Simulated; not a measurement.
# Structure relaxation of HfSiSe

The calculation used DFT r2SCAN, scalar-relativistic, plane waves, PAW. Cutoff 500 eV, Γ-centred k mesh, Gaussian smearing, no spin polarisation in the final step.

The start is a database structure of HfSiSe, space group P4/nmm (No. 129).

```
CELL_PARAMETERS angstrom
3.63000 0.00000 0.00000
0.00000 3.63000 0.00000
0.00000 0.00000 8.32000
ATOMIC_POSITIONS crystal
Hf 0.00000 0.50000 0.25900
Hf 0.50000 0.00000 0.74100
Si 0.00000 0.00000 0.00000
Si 0.50000 0.50000 0.00000
Se 0.00000 0.50000 0.61500
Se 0.50000 0.00000 0.38500
```

Steps on the 6×6×2 mesh (6 atoms). 12 of 14 steps are shown, and the free energy counts from the last. Trial steps that were taken back and renewals of the plane-wave basis can be among the rows.

| step | ΔF (meV/atom) | V (Å³/atom) | P (GPa) | largest force component (eV/Å) |
| --- | --- | --- | --- | --- |
| 1 | 19.9 | 18.27 | -2.17 | 0.523 |
| 2 | 50.1 | 17.82 | 4.31 | 0.950 |
| 3 | 10.5 | 18.12 | -0.14 | 0.054 |
| 5 | 9.9 | 18.16 | -0.15 | 0.054 |
| 6 | 9.1 | 18.28 | 0.03 | 0.033 |
| 7 | 8.8 | 18.48 | 0.70 | 0.051 |
| 8 | 7.9 | 18.69 | 0.77 | 0.006 |
| 9 | 4.6 | 19.15 | 1.86 | 0.101 |
| 10 | 2.8 | 19.82 | 1.54 | 0.227 |
| 12 | 0.9 | 20.13 | 0.52 | 0.153 |
| 13 | 0.3 | 20.12 | 0.01 | 0.037 |
| 14 | 0.0 | 20.12 | 0.03 | 0.037 |

Steps on the 10×10×4 mesh (6 atoms). 4 of 9 steps are shown, and the free energy counts from the last.

```tsv
step	ΔF (meV/atom)	V (Å³/atom)	P (GPa)	largest force component (eV/Å)
1	3.0	20.12	0.06	0.196
3	1.4	19.63	0.13	0.237
4	0.2	19.35	0.16	0.110
9	0.0	19.08	0.01	0.002
```

A final relaxation ran on a 10×10×4 mesh. The relaxed crystal, P4/nmm (No. 129):

```cif
data_structure
_symmetry_space_group_name_H-M 'P4/nmm:1'
_symmetry_Int_Tables_number 129
_cell_length_a 3.5351
_cell_length_b 3.5351
_cell_length_c 9.1615
_cell_angle_alpha 90.000
_cell_angle_beta 90.000
_cell_angle_gamma 90.000
_cell_volume 114.49
loop_
_atom_site_label
_atom_site_type_symbol
_atom_site_symmetry_multiplicity
_atom_site_Wyckoff_symbol
_atom_site_fract_x
_atom_site_fract_y
_atom_site_fract_z
_atom_site_occupancy
Hf1 Hf 2 c 0.00000 0.50000 0.23223 1
Si1 Si 2 a 0.00000 0.00000 0.00000 1
Se1 Se 2 c 0.00000 0.50000 0.64448 1
```

```json
{
  "Volume per atom": "19.08 Å³",
  "Density": "8.28 g/cm³",
  "Energy over the elements": "-1.10 eV/atom",
  "Gap on the 10×10×4 mesh": "0 eV (a metal)"
}
```

Formation energies are uncorrected and refer to the elements' standard structures at the same level.

The final run used a 10×10×4 mesh on its 6-atom cell and 0.10 eV smearing. For metals, differences of a few meV/atom aren't resolved. Spin–orbit coupling is left out.

A structure relaxed within its symmetry needn't be a true minimum.

Cost: 3 runs of about 16 core-minutes in all, on Intel Xeon Processor @ 2.70GHz (shared hosts).